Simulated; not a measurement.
The system is CsTiS2.

```
Cs Ti S
1.0
     1.86508    1.07680    7.96478
    -1.86508    1.07680    7.96478
     0.00000   -2.15360    7.96478
Cs Ti S
1 1 2
Direct
  0.83316 0.83316 0.83316
  0.00248 0.00248 0.00248
  0.39182 0.39182 0.39182
  0.61254 0.61254 0.61254
```

The cell comes from a database or a generator and needn't be the stable form of this composition.

| Property | Result |
| --- | --- |
| Program | unnamed code |
| Task | relaxation of cell and atoms |
| Functional | PBE |
| Dispersion | D3(BJ) |
| Potentials or basis | built-in PAW |
| Cutoff | 420 eV (not typed: the program's choice for these potentials) |
| k mesh | 8 × 8 × 8 |
| Occupations | fermi-dirac, width 0.05 eV |
| Spin | no spin polarisation |

At the start: volume 23.99 Å³/atom.

How do energy, volume and symmetry change on relaxing?

It ends after 5 steps and the volume is 22.36 Å³/atom (-6.8 %); space group R3m (No. 160, to 0.05 Å).

The path:
| step | energy change (eV) | largest force (eV/Å) | volume (Å³) |
| --- | --- | --- | --- |
| 1 | 0.0000 | 0.0235 | 95.97 |
| 2 | -0.0754 | 0.3169 | 89.43 |
| 3 | -0.0829 | 0.0432 | 89.39 |
| 4 | -0.0830 | 0.0012 | 89.43 |
| 5 | -0.0828 | 0.0012 | 89.43 |

Final structure:
```
Cs Ti S
1.0
     1.80380    1.04143    7.93436
    -1.80380    1.04143    7.93436
     0.00000   -2.08285    7.93436
Cs Ti S
1 1 2
Direct
  0.83326 0.83326 0.83326
  0.00249 0.00249 0.00249
  0.39321 0.39321 0.39321
  0.61104 0.61104 0.61104
```

Caveat: the plane-wave basis is chosen anew once the cell has moved, so the energies of steps on either side of that aren't comparable; pairwise dispersion overbinds metals, which lowers pressure and volume.

The PBE+D3(BJ) cell relaxation behind this (4 atoms in its input) took 63 s of wall time on 2 threads of Arm Neoverse V1, with a peak memory of 0.45 GiB. Launch command: `dft run input.yaml --threads 2 --pin off --max-ram 5632MiB --backend cpu --events-out ev --progress --plain --runs-dir out`. The host was shared with other jobs. The program was a development build.
